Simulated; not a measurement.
LiBi: input, output and frames of a trajectory

These are results of an electronic-structure code, DFT PBE, scalar-relativistic, plane waves, PAW, not measurements. The runs took a 420 eV cutoff, a shifted (0.5, 0.5, 0.5 steps) 2×2×2 mesh and Fermi–Dirac smearing (0.05 eV). The mesh is coarse. Spin–orbit coupling is left out, which can shift energies with elements as heavy as these. No spin polarisation.

16 atoms, starting at 1.00 times the perfect crystal's volume (space group P4/mmm, the cell as given, not relaxed at this level); Langevin thermostat and barostat at 200 K (friction 0.02 fs⁻¹), target pressure 2 GPa; 22 steps of 1.5 fs. The run is short and not equilibrated. The steps keep the starting cell's plane waves.

The run converged.

Time: 83 s on 4 threads of Intel(R) Xeon(R) Platinum 8259CL CPU @ 2.50GHz (Skylake/Cascade Lake), with other jobs on the host, peak memory 1.1 GiB.

Command:
```bash
dft run input.yaml --threads 4 --pin off --max-ram 5120MiB --backend cpu --events-out ev --progress --plain --runs-dir out
```

Input:
```yaml
crystal:
  lattice:
    - [-6.64118006, 0.0, -4.31978816]
    - [6.64118006, 0.0, -4.31978816]
    - [0.0, -6.64118006, 4.31978816]
  atoms:
    - { symbol: Li, position: [0.0, 0.75, 0.25] }
    - { symbol: Li, position: [0.25, 0.0, 0.75] }
    - { symbol: Li, position: [0.25, 0.5, 0.25] }
    - { symbol: Li, position: [0.75, 0.0, 0.25] }
    - { symbol: Li, position: [0.0, 0.25, 0.75] }
    - { symbol: Li, position: [0.5, 0.75, 0.75] }
    - { symbol: Li, position: [0.5, 0.25, 0.25] }
    - { symbol: Li, position: [0.75, 0.5, 0.75] }
    - { symbol: Bi, position: [0.5, 0.0, 0.5] }
    - { symbol: Bi, position: [0.75, 0.25, 0.0] }
    - { symbol: Bi, position: [0.75, 0.75, 0.5] }
    - { symbol: Bi, position: [0.25, 0.25, 0.5] }
    - { symbol: Bi, position: [0.5, 0.5, 0.0] }
    - { symbol: Bi, position: [0.0, 0.0, 0.0] }
    - { symbol: Bi, position: [0.0, 0.5, 0.5] }
    - { symbol: Bi, position: [0.25, 0.75, 0.0] }
basis:
  ecutwfc: 420
kpoints:
  mp_grid: { grid: [2, 2, 2], shift: [0.5, 0.5, 0.5] }
hamiltonian:
  xc: pbe
scf:
  occupations: { method: fermi_dirac, width: 0.05 }
  lower_state_search: "off"
  convergence: { dr2_threshold: 1.0e-07 }
output:
  forces: true
  stress: true
md:
  timestep: 1.5
  n_steps: 22
  ensemble: npt_langevin
  temperature: 200.0
  initial_velocities: maxwell_boltzmann
  seed: 56640
  friction: 0.02
  pressure: 2.0
```

Output (its end):
```
...
Fermi energy:    9.002221 eV
--- Per-component energies (eV) ---
  E_band       = -1537.216447
  E_kinetic    = 2603.827850
  E_local      = -13605.298547  (includes V_loc(G=0)·N_el)
  E_nonlocal   = 4205.606877
  E_hartree    = 4459.496709
  E_xc         = -1299.435776
  E_vxc        = -1269.997234  (∫ρ·V_xc dr)
  E_paw        = -85474.365757  (= ΣΔE_a)
  E_vpaw       = -2390.342782  (= ΣTr[D̂ρ^β])
  E_aug_tail   = -0.003363  (compensation charges beyond the density's cutoff)
  E_ewald      = -11705.765265
  E_smearing   = -0.056356  (= −TS)
  E_closure    = 0.000000  (closes the sum)
  Σ components = -100815.993628   (vs F -100815.993628, Δ=0.00e0)
--- Forces (eV/Å), atoms counted from 1 ---
  atom   1  Li     0.14696703     0.15133102    -0.21871252
  atom   2  Li     0.15560855    -0.10927426     0.08845254
  atom   3  Li    -0.08457128    -0.00529673    -0.05584046
  atom   4  Li    -0.08084023    -0.14543274    -0.09924465
  atom   5  Li    -0.01557885     0.06738856     0.22639865
  atom   6  Li     0.04631313    -0.00032091     0.01909332
  atom   7  Li     0.11595990     0.09608937     0.07756098
  atom   8  Li    -0.11419479     0.15364655     0.28740664
  atom   9  Bi     0.04736134     0.16155074    -0.22132859
  atom  10  Bi     0.06320017    -0.10390780     0.06229176
  atom  11  Bi    -0.01035851    -0.08418881    -0.02578840
  atom  12  Bi    -0.08395590     0.09877372     0.02813193
  atom  13  Bi    -0.12908496    -0.04878369     0.07135813
  atom  14  Bi     0.14790104    -0.11939078    -0.32403011
  atom  15  Bi    -0.05534064     0.09134210     0.08922645
  atom  16  Bi    -0.14939750    -0.20350591    -0.00496636
  max |Σ_I F_I| component: 2.04e-5 eV/Å
--- Stress (GPa, compression-positive) ---
        2.286204      -0.009993      -0.004378
       -0.009993       2.366678       0.060010
       -0.004378       0.060010       2.840469
  P = ⅓ Tr σ = 2.4978 GPa (24.978 kbar)
--- MD trajectory: 22 steps, t = 0.0 → 33.0 fs ---
  final state: T = 136.3 K   F+E_penalty+E_count = -100815.99362526 eV   E_kin = 0.281800 eV
  conserved energy: peak-to-peak 1.298e-4 eV (8.111e-6 eV/atom) over 33.0 fs
  cell: V = 364.0429 Å³ at the end; means of 23 rows, the approach among them: V = 374.3594 Å³, P_inst = 1.2354 GPa
  mean static stress (GPa): xx 0.8288  yy 0.8755  zz 1.7710  yz 0.0308  xz -0.0071  xy -0.0055
  the result is of one more SCF, on plane waves selected at the last cell: its energy does not rank with the rows'
```

Frames along the run (Å, eV/Å; dE is the potential energy from the first frame):

```xyz
16
Lattice="-6.641 0.000 -4.320 6.641 0.000 -4.320 0.000 -6.641 4.320" Properties=species:S:1:pos:R:3:forces:R:3 pbc="T T T" time_fs=0.00 dE_eV=0.0000 T_K=188
Li    4.981   -1.660   -2.160    0.000    0.000    0.000
Li   -1.660   -4.981    2.160    0.000    0.000    0.000
Li    1.660   -1.660   -2.160    0.000    0.000    0.000
Li   -4.981   -1.660   -2.160    0.000    0.000    0.000
Li    1.660   -4.981    2.160    0.000    0.000    0.000
Li    1.660   -4.981   -2.160    0.000    0.000    0.000
Li   -1.660   -1.660   -2.160    0.000    0.000    0.000
Li   -1.660   -4.981   -2.160    0.000    0.000    0.000
Bi   -3.321   -3.321    0.000    0.000    0.000    0.000
Bi   -3.321    0.000   -4.320    0.000    0.000    0.000
Bi    0.000   -3.321   -4.320    0.000    0.000    0.000
Bi    0.000   -3.321    0.000    0.000    0.000    0.000
Bi    0.000    0.000   -4.320    0.000    0.000    0.000
Bi    0.000    0.000    0.000    0.000    0.000    0.000
Bi    3.321   -3.321    0.000    0.000    0.000    0.000
Bi    3.321    0.000   -4.320    0.000    0.000    0.000
16
Lattice="-6.640 0.000 -4.319 6.640 0.000 -4.319 0.000 -6.640 4.319" Properties=species:S:1:pos:R:3:forces:R:3 pbc="T T T" time_fs=3.00 dE_eV=0.0034 T_K=188
Li    4.967   -1.681   -2.155    0.012    0.015   -0.004
Li   -1.675   -4.975    2.156    0.015   -0.011    0.004
Li    1.660   -1.666   -2.163   -0.005    0.008    0.006
Li   -4.978   -1.644   -2.149   -0.002   -0.016   -0.013
Li    1.664   -4.983    2.130   -0.006    0.002    0.043
Li    1.652   -4.992   -2.165    0.008    0.011    0.007
Li   -1.663   -1.685   -2.153    0.004    0.022   -0.009
Li   -1.645   -5.001   -2.190   -0.015    0.018    0.044
Bi   -3.323   -3.323    0.003    0.012   -0.001   -0.029
Bi   -3.322    0.003   -4.322    0.003   -0.017    0.003
Bi    0.000   -3.317   -4.321    0.001   -0.010   -0.007
Bi    0.002   -3.321   -0.002   -0.018    0.005    0.007
Bi    0.000    0.003   -4.320   -0.013   -0.018    0.006
Bi   -0.002   -0.002    0.006    0.019   -0.005   -0.045
Bi    3.319   -3.323    0.000    0.001    0.022   -0.003
Bi    3.324    0.002   -4.318   -0.017   -0.025   -0.009
16
Lattice="-6.639 0.000 -4.318 6.639 0.000 -4.318 0.000 -6.639 4.318" Properties=species:S:1:pos:R:3:forces:R:3 pbc="T T T" time_fs=4.50 dE_eV=0.0077 T_K=172
Li    4.963   -1.691   -2.150    0.016    0.023   -0.009
Li   -1.680   -4.970    2.158    0.022   -0.018    0.000
Li    1.663   -1.669   -2.169   -0.010    0.012    0.015
Li   -4.971   -1.636   -2.143   -0.006   -0.024   -0.021
Li    1.665   -4.985    2.116   -0.008    0.005    0.063
Li    1.648   -4.994   -2.169    0.013    0.014    0.011
Li   -1.664   -1.697   -2.148    0.006    0.033   -0.015
Li   -1.636   -5.009   -2.204   -0.025    0.026    0.066
Bi   -3.324   -3.325    0.004    0.021    0.001   -0.041
Bi   -3.322    0.005   -4.323    0.006   -0.026    0.004
Bi    0.000   -3.316   -4.321    0.001   -0.013   -0.011
Bi    0.003   -3.320   -0.003   -0.027    0.006    0.011
Bi    0.001    0.004   -4.320   -0.021   -0.024    0.010
Bi   -0.003   -0.003    0.009    0.032   -0.012   -0.067
Bi    3.318   -3.323    0.001    0.003    0.034   -0.004
Bi    3.326    0.003   -4.317   -0.023   -0.038   -0.012
16
Lattice="-6.633 0.000 -4.314 6.633 0.000 -4.314 0.000 -6.633 4.314" Properties=species:S:1:pos:R:3:forces:R:3 pbc="T T T" time_fs=7.50 dE_eV=0.0225 T_K=155
Li    4.950   -1.712   -2.139    0.026    0.044   -0.021
Li   -1.693   -4.949    2.158    0.037   -0.041   -0.007
Li    1.668   -1.675   -2.176   -0.020    0.023    0.030
Li   -4.953   -1.620   -2.134   -0.017   -0.037   -0.030
Li    1.655   -4.990    2.089   -0.003    0.012    0.101
Li    1.635   -4.997   -2.172    0.024    0.020    0.019
Li   -1.667   -1.725   -2.138    0.011    0.058   -0.026
Li   -1.616   -5.021   -2.227   -0.045    0.040    0.109
Bi   -3.323   -3.326    0.006    0.034    0.007   -0.066
Bi   -3.321    0.007   -4.321    0.008   -0.042    0.004
Bi    0.000   -3.311   -4.318    0.000   -0.017   -0.019
Bi    0.004   -3.317   -0.004   -0.043    0.005    0.015
Bi    0.002    0.006   -4.318   -0.037   -0.034    0.017
Bi   -0.006   -0.003    0.014    0.062   -0.028   -0.109
Bi    3.313   -3.323    0.001    0.005    0.056    0.000
Bi    3.327    0.005   -4.312   -0.042   -0.067   -0.019
16
Lattice="-6.625 0.000 -4.309 6.625 0.000 -4.309 0.000 -6.625 4.309" Properties=species:S:1:pos:R:3:forces:R:3 pbc="T T T" time_fs=10.50 dE_eV=0.0421 T_K=113
Li    4.932   -1.732   -2.130    0.038    0.067   -0.027
Li   -1.706   -4.925    2.152    0.053   -0.064   -0.002
Li    1.667   -1.675   -2.173   -0.025    0.029    0.031
Li   -4.936   -1.608   -2.131   -0.028   -0.046   -0.029
Li    1.643   -4.997    2.063    0.004    0.021    0.139
Li    1.628   -4.990   -2.175    0.028    0.018    0.026
Li   -1.673   -1.743   -2.134    0.019    0.077   -0.028
Li   -1.600   -5.025   -2.247   -0.062    0.050    0.149
Bi   -3.320   -3.325    0.008    0.036    0.019   -0.092
Bi   -3.320    0.009   -4.318    0.013   -0.053   -0.001
Bi    0.001   -3.306   -4.313    0.001   -0.020   -0.032
Bi    0.005   -3.312   -0.003   -0.059    0.005    0.014
Bi    0.003    0.007   -4.314   -0.051   -0.042    0.013
Bi   -0.009   -0.002    0.018    0.089   -0.041   -0.142
Bi    3.309   -3.321    0.001    0.007    0.072    0.008
Bi    3.326    0.007   -4.307   -0.062   -0.092   -0.026
16
Lattice="-6.622 0.000 -4.307 6.622 0.000 -4.307 0.000 -6.622 4.307" Properties=species:S:1:pos:R:3:forces:R:3 pbc="T T T" time_fs=12.00 dE_eV=0.0523 T_K=101
Li    4.924   -1.739   -2.126    0.045    0.077   -0.030
Li   -1.712   -4.915    2.148    0.061   -0.075    0.002
Li    1.667   -1.671   -2.170   -0.027    0.029    0.028
Li   -4.926   -1.602   -2.128   -0.036   -0.050   -0.030
Li    1.639   -4.999    2.050    0.006    0.026    0.157
Li    1.627   -4.985   -2.176    0.026    0.015    0.031
Li   -1.676   -1.750   -2.131    0.025    0.083   -0.030
Li   -1.594   -5.027   -2.256   -0.067    0.055    0.167
Bi   -3.319   -3.325    0.009    0.035    0.027   -0.103
Bi   -3.320    0.011   -4.317    0.017   -0.060   -0.003
Bi    0.001   -3.303   -4.310    0.000   -0.020   -0.037
Bi    0.004   -3.311   -0.003   -0.063    0.007    0.013
Bi    0.004    0.007   -4.312   -0.059   -0.045    0.009
Bi   -0.011   -0.001    0.020    0.101   -0.048   -0.154
Bi    3.307   -3.320    0.001    0.007    0.082    0.011
Bi    3.326    0.008   -4.305   -0.071   -0.103   -0.030
16
Lattice="-6.614 0.000 -4.302 6.614 0.000 -4.302 0.000 -6.614 4.302" Properties=species:S:1:pos:R:3:forces:R:3 pbc="T T T" time_fs=15.00 dE_eV=0.0747 T_K=115
Li    4.905   -1.750   -2.111    0.060    0.091   -0.048
Li   -1.722   -4.899    2.135    0.077   -0.090    0.016
Li    1.665   -1.664   -2.159   -0.034    0.027    0.017
Li   -4.908   -1.591   -2.122   -0.050   -0.059   -0.036
Li    1.634   -4.999    2.029    0.006    0.032    0.188
Li    1.625   -4.973   -2.177    0.025    0.009    0.035
Li   -1.686   -1.758   -2.127    0.038    0.090   -0.032
Li   -1.583   -5.034   -2.267   -0.079    0.071    0.194
Bi   -3.316   -3.324    0.011    0.031    0.047   -0.122
Bi   -3.320    0.013   -4.313    0.022   -0.072   -0.002
Bi    0.000   -3.297   -4.306    0.002   -0.025   -0.041
Bi    0.002   -3.308   -0.003   -0.069    0.020    0.013
Bi    0.006    0.007   -4.309   -0.071   -0.051    0.009
Bi   -0.013    0.000    0.023    0.122   -0.063   -0.179
Bi    3.302   -3.320    0.001    0.006    0.099    0.020
Bi    3.326    0.009   -4.301   -0.086   -0.126   -0.034
16
Lattice="-6.604 0.000 -4.296 6.604 0.000 -4.296 0.000 -6.604 4.296" Properties=species:S:1:pos:R:3:forces:R:3 pbc="T T T" time_fs=18.00 dE_eV=0.1028 T_K=111
Li    4.884   -1.760   -2.091    0.076    0.102   -0.075
Li   -1.736   -4.889    2.115    0.098   -0.098    0.039
Li    1.666   -1.655   -2.145   -0.047    0.022    0.004
Li   -4.897   -1.579   -2.110   -0.058   -0.070   -0.051
Li    1.636   -5.004    2.010   -0.002    0.047    0.215
Li    1.620   -4.959   -2.168    0.023    0.006    0.026
Li   -1.699   -1.761   -2.126    0.055    0.092   -0.029
Li   -1.574   -5.042   -2.272   -0.089    0.092    0.215
Bi   -3.312   -3.322    0.013    0.024    0.065   -0.139
Bi   -3.317    0.015   -4.309    0.019   -0.083    0.006
Bi   -0.001   -3.290   -4.299    0.007   -0.040   -0.041
Bi   -0.001   -3.304   -0.002   -0.073    0.035    0.017
Bi    0.007    0.006   -4.305   -0.081   -0.057    0.019
Bi   -0.015    0.001    0.027    0.141   -0.076   -0.205
Bi    3.296   -3.318    0.000    0.002    0.108    0.036
Bi    3.323    0.010   -4.295   -0.096   -0.146   -0.038
16
Lattice="-6.594 0.000 -4.289 6.594 0.000 -4.289 0.000 -6.594 4.289" Properties=species:S:1:pos:R:3:forces:R:3 pbc="T T T" time_fs=21.00 dE_eV=0.1315 T_K=99
Li    4.862   -1.765   -2.071    0.091    0.110   -0.104
Li   -1.747   -4.884    2.100    0.114   -0.100    0.056
Li    1.663   -1.647   -2.135   -0.054    0.017   -0.006
Li   -4.886   -1.569   -2.093   -0.063   -0.080   -0.072
Li    1.637   -5.007    2.001   -0.009    0.060    0.227
Li    1.607   -4.946   -2.159    0.033    0.002    0.018
Li   -1.710   -1.763   -2.132    0.070    0.095   -0.016
Li   -1.564   -5.042   -2.276   -0.101    0.105    0.233
Bi   -3.309   -3.320    0.014    0.026    0.084   -0.151
Bi   -3.315    0.015   -4.306    0.017   -0.088    0.018
Bi   -0.002   -3.283   -4.292    0.006   -0.050   -0.046
Bi   -0.004   -3.300   -0.002   -0.078    0.048    0.027
Bi    0.008    0.005   -4.301   -0.093   -0.057    0.030
Bi   -0.017    0.002    0.031    0.151   -0.092   -0.229
Bi    3.289   -3.315   -0.002   -0.006    0.114    0.048
Bi    3.320    0.011   -4.289   -0.101   -0.168   -0.036
16
Lattice="-6.587 0.000 -4.284 6.587 0.000 -4.284 0.000 -6.587 4.284" Properties=species:S:1:pos:R:3:forces:R:3 pbc="T T T" time_fs=22.50 dE_eV=0.1496 T_K=108
Li    4.848   -1.768   -2.062    0.101    0.114   -0.117
Li   -1.748   -4.881    2.093    0.119   -0.101    0.064
Li    1.661   -1.642   -2.131   -0.059    0.014   -0.008
Li   -4.877   -1.564   -2.087   -0.069   -0.085   -0.080
Li    1.636   -5.007    1.996   -0.012    0.067    0.233
Li    1.599   -4.938   -2.155    0.038    0.002    0.016
Li   -1.716   -1.762   -2.136    0.078    0.096   -0.006
Li   -1.560   -5.039   -2.277   -0.107    0.111    0.242
Bi   -3.307   -3.318    0.015    0.030    0.095   -0.157
Bi   -3.314    0.015   -4.303    0.020   -0.092    0.025
Bi   -0.002   -3.279   -4.287    0.001   -0.056   -0.048
Bi   -0.006   -3.297   -0.002   -0.080    0.055    0.030
Bi    0.009    0.005   -4.297   -0.100   -0.057    0.032
Bi   -0.018    0.001    0.034    0.154   -0.099   -0.242
Bi    3.284   -3.312   -0.002   -0.010    0.115    0.052
Bi    3.318    0.012   -4.285   -0.103   -0.179   -0.037
16
Lattice="-6.572 0.000 -4.275 6.572 0.000 -4.275 0.000 -6.572 4.275" Properties=species:S:1:pos:R:3:forces:R:3 pbc="T T T" time_fs=25.50 dE_eV=0.1905 T_K=125
Li    4.822   -1.772   -2.044    0.118    0.120   -0.143
Li   -1.750   -4.880    2.077    0.127   -0.096    0.083
Li    1.656   -1.632   -2.119   -0.067    0.005   -0.018
Li   -4.865   -1.550   -2.076   -0.072   -0.100   -0.090
Li    1.634   -5.008    1.987   -0.017    0.084    0.245
Li    1.586   -4.925   -2.151    0.047    0.003    0.018
Li   -1.724   -1.764   -2.142    0.090    0.099    0.011
Li   -1.558   -5.035   -2.280   -0.111    0.126    0.263
Bi   -3.302   -3.312    0.017    0.035    0.116   -0.172
Bi   -3.312    0.015   -4.298    0.029   -0.101    0.037
Bi   -0.001   -3.272   -4.279   -0.011   -0.063   -0.051
Bi   -0.010   -3.292    0.000   -0.083    0.069    0.032
Bi    0.010    0.005   -4.290   -0.117   -0.063    0.036
Bi   -0.019    0.001    0.038    0.157   -0.110   -0.267
Bi    3.274   -3.306   -0.003   -0.016    0.109    0.060
Bi    3.312    0.012   -4.277   -0.111   -0.197   -0.043
16
Lattice="-6.558 0.000 -4.266 6.558 0.000 -4.266 0.000 -6.558 4.266" Properties=species:S:1:pos:R:3:forces:R:3 pbc="T T T" time_fs=28.50 dE_eV=0.2361 T_K=123
Li    4.800   -1.778   -2.021    0.132    0.132   -0.178
Li   -1.754   -4.872    2.066    0.138   -0.100    0.094
Li    1.650   -1.621   -2.105   -0.075   -0.002   -0.035
Li   -4.852   -1.529   -2.068   -0.076   -0.120   -0.100
Li    1.628   -5.000    1.980   -0.018    0.088    0.251
Li    1.578   -4.909   -2.144    0.048    0.002    0.016
Li   -1.729   -1.764   -2.149    0.101    0.101    0.027
Li   -1.559   -5.030   -2.282   -0.111    0.139    0.281
Bi   -3.298   -3.307    0.020    0.040    0.135   -0.192
Bi   -3.310    0.016   -4.292    0.043   -0.105    0.050
Bi   -0.002   -3.264   -4.272   -0.015   -0.073   -0.043
Bi   -0.015   -3.287    0.001   -0.086    0.086    0.034
Bi    0.011    0.005   -4.285   -0.129   -0.066    0.047
Bi   -0.019   -0.001    0.042    0.155   -0.117   -0.289
Bi    3.265   -3.300   -0.004   -0.025    0.106    0.074
Bi    3.307    0.011   -4.269   -0.122   -0.208   -0.036
16
Lattice="-6.552 0.000 -4.261 6.552 0.000 -4.261 0.000 -6.552 4.261" Properties=species:S:1:pos:R:3:forces:R:3 pbc="T T T" time_fs=30.00 dE_eV=0.2569 T_K=125
Li    4.789   -1.780   -2.011    0.140    0.138   -0.195
Li   -1.756   -4.868    2.065    0.143   -0.102    0.093
Li    1.647   -1.616   -2.099   -0.078   -0.004   -0.042
Li   -4.846   -1.520   -2.065   -0.078   -0.131   -0.103
Li    1.624   -4.992    1.980   -0.017    0.085    0.249
Li    1.576   -4.901   -2.142    0.047    0.001    0.015
Li   -1.730   -1.762   -2.156    0.104    0.100    0.041
Li   -1.557   -5.029   -2.281   -0.114    0.146    0.285
Bi   -3.296   -3.304    0.021    0.043    0.144   -0.202
Bi   -3.309    0.017   -4.290    0.050   -0.104    0.056
Bi   -0.002   -3.260   -4.269   -0.014   -0.078   -0.038
Bi   -0.017   -3.285    0.002   -0.087    0.092    0.034
Bi    0.011    0.005   -4.282   -0.133   -0.063    0.053
Bi   -0.019   -0.001    0.045    0.154   -0.119   -0.301
Bi    3.260   -3.298   -0.004   -0.033    0.103    0.081
Bi    3.305    0.010   -4.267   -0.129   -0.209   -0.027
16
Lattice="-6.541 0.000 -4.255 6.541 0.000 -4.255 0.000 -6.541 4.255" Properties=species:S:1:pos:R:3:forces:R:3 pbc="T T T" time_fs=33.00 dE_eV=0.2902 T_K=136
Li    4.776   -1.785   -1.997    0.147    0.151   -0.219
Li   -1.763   -4.859    2.065    0.156   -0.109    0.088
Li    1.643   -1.609   -2.088   -0.085   -0.005   -0.056
Li   -4.836   -1.505   -2.066   -0.081   -0.145   -0.099
Li    1.617   -4.969    1.989   -0.016    0.067    0.226
Li    1.570   -4.887   -2.139    0.046    0.000    0.019
Li   -1.735   -1.753   -2.176    0.116    0.096    0.078
Li   -1.560   -5.024   -2.276   -0.114    0.154    0.287
Bi   -3.292   -3.299    0.023    0.047    0.162   -0.221
Bi   -3.308    0.018   -4.287    0.063   -0.104    0.062
Bi   -0.003   -3.255   -4.265   -0.010   -0.084   -0.026
Bi   -0.021   -3.281    0.004   -0.084    0.099    0.028
Bi    0.012    0.003   -4.278   -0.129   -0.049    0.071
Bi   -0.020   -0.003    0.051    0.148   -0.119   -0.324
Bi    3.254   -3.294   -0.005   -0.055    0.091    0.089
Bi    3.301    0.008   -4.263   -0.149   -0.203   -0.005
```